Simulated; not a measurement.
**ZnPd: strain energy, fitted**

ZnPd, P4/mmm, a = 2.853 Å, c = 3.366 Å. The structure is a Materials Project entry; whether it is the stable form wasn't checked. The program: PBEsol, PAW, 420 eV, Γ-centred 14×14×12 mesh on 2 atoms, Gaussian smearing 0.10 eV; no spin polarisation. Series: biaxial strain in the a-b plane, c and atoms relaxed; x is the strain in per cent. y is the free energy over the unstrained cell, V0 = 13.701 Å³/atom.

| x (%) | y (meV/atom) |
| --- | --- |
| -3.0 | 14.72 |
| -2.0 | 6.44 |
| -1.0 | 1.57 |
| 0.0 | 0.00 |
| 1.0 | 1.19 |
| 2.0 | ? |
| 3.0 | 8.92 |

**Question.** Fit y = c2 x² + c3 x³ to the other rows, turn c2 into a modulus, and predict the missing energy.

**Answer.** Least squares on the rows shown. y = 1.321 x² − 0.1091 x³. In eV per unit strain² c2 is 13.21; M is the biaxial modulus (E = M V0 ε²): 13.21 × 160.2 / (13.701) = 154 GPa. With a term in x⁴ added, the coefficient of x² becomes 1.442, 9 % more, which shows how far this figure hangs on the form. At x = 2.0 the fit asked for gives 4.41 meV/atom. The run gave 4.49 meV/atom, so the fit is 0.08 meV/atom too low, within the rms miss on the fitted rows (0.15 meV/atom).

Wall times with 2 atoms in the input, where recorded: PBEsol single point, 6.5 s; PBEsol cell relaxation (6 runs), 33 to 51 s each. They ran on one thread (processor not recorded). This isn't a like-for-like benchmark. The program was a development build.
